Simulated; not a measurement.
Gradients around a point defect in SiC with Mg replacing Si

Defect: Mg replacing Si, cell charge -2, 54 atoms; a supercell of SiC (zinc blende type, F-43m) built from a COD entry, with the ions relaxed around the defect (PBE).

Space group F-43m (No. 216); a = 13.0740 Å.

```
site  Wyckoff  site symmetry       x       y       z
  Mg       4a           -43m  0.0000  0.0000  0.0000
 Si2      48h            ..m  0.1660  0.9978  0.1660
 Si5      16e            .3m  0.3328  0.8328  0.1672
 Si9      16e            .3m  0.6665  0.6665  0.3335
Si15      24f           2.mm  0.5000  0.6674  0.5000
 C28      16e            .3m  0.0904  0.9096  0.0904
 C29      24g           2.mm  0.2500  0.9176  0.2500
 C33      48h            ..m  0.5834  0.7502  0.4166
 C41      16e            .3m  0.4166  0.5834  0.4166
 C54       4c           -43m  0.7500  0.2500  0.7500
```

One atom of each set is listed; the run and its k-mesh use a cell of 54 atoms with edges of 9.24, 9.24, 9.24 Å.

The numbers come from a DFT calculation (PBE, plane waves and PAW, scalar-relativistic, 420 eV cutoff, Γ-centred 3×3×3 k-points, Fermi–Dirac smearing 0.01 eV, cell charge -2).

Conventions: |V_zz| ≥ |V_yy| ≥ |V_xx|, η = (V_xx − V_yy)/V_zz, C_Q = eQV_zz/h.

Moments used: Q(25Mg) = 199.4 mb. A dash for C_Q marks nuclei without such a moment.

(1) List the sites by distance from the defect with their parameters.

Answers

(1) The run is not spin-polarised.

| site | atoms alike | distance (Å) | V_zz (10²¹ V/m²) | η | C_Q (MHz) |
| --- | --- | --- | --- | --- | --- |
| Mg | 1 | 0.00 | 0.00 | – | 0 |
| C28 | 4 | 2.05 | -2.06 | 0.00 | – |
| Si2 | 12 | 3.07 | -2.16 | 0.67 | – |
| C33 | 12 | 3.61 | 0.089 | 0.84 | – |
| Si15 | 6 | 4.35 | -0.39 | 0.83 | – |
| C29 | 6 | 4.75 | -0.83 | 0.24 | – |
| Si9 | 4 | 5.34 | 0.27 | 0.00 | – |
| Si5 | 4 | 5.34 | 0.55 | 0.00 | – |
| C41 | 4 | 5.66 | <0.005 | – | – |
| C54 | 1 | 5.66 | 0.00 | – | – |

In the pure host every site is cubic and has no gradient, so all of these come from the defect and its images.

The impurity has 4 C at 2.05 Å.

The defect repeats with the cell of 54 atoms, so it feels its images. C29, Si9, Si5, C41 and C54 lie about as near to a second image as to the first, so V_zz and η there (zeros too) aren't those beside a lone defect. The relaxation keeps the site symmetry -43m of the start, so the impurity can't leave its site; a start off the site could end lower. A uniform background compensates the cell's charge. With a gap of 0.9 eV on this mesh, small gradients can still move by 0.1 × 10²¹ V/m² or more as the k-mesh gets denser.

Timing: the run behind this (54 atoms in its input) took 2.9 min of wall time on one thread of Arm Neoverse V2, with a peak memory of 1.1 GiB. Launch command: `dft run input.yaml --threads 1 --pin off --max-ram 3072MiB --backend cpu --events-out ev --progress --plain --runs-dir out`. The machine was shared, so the time is rough. The program was a development build.
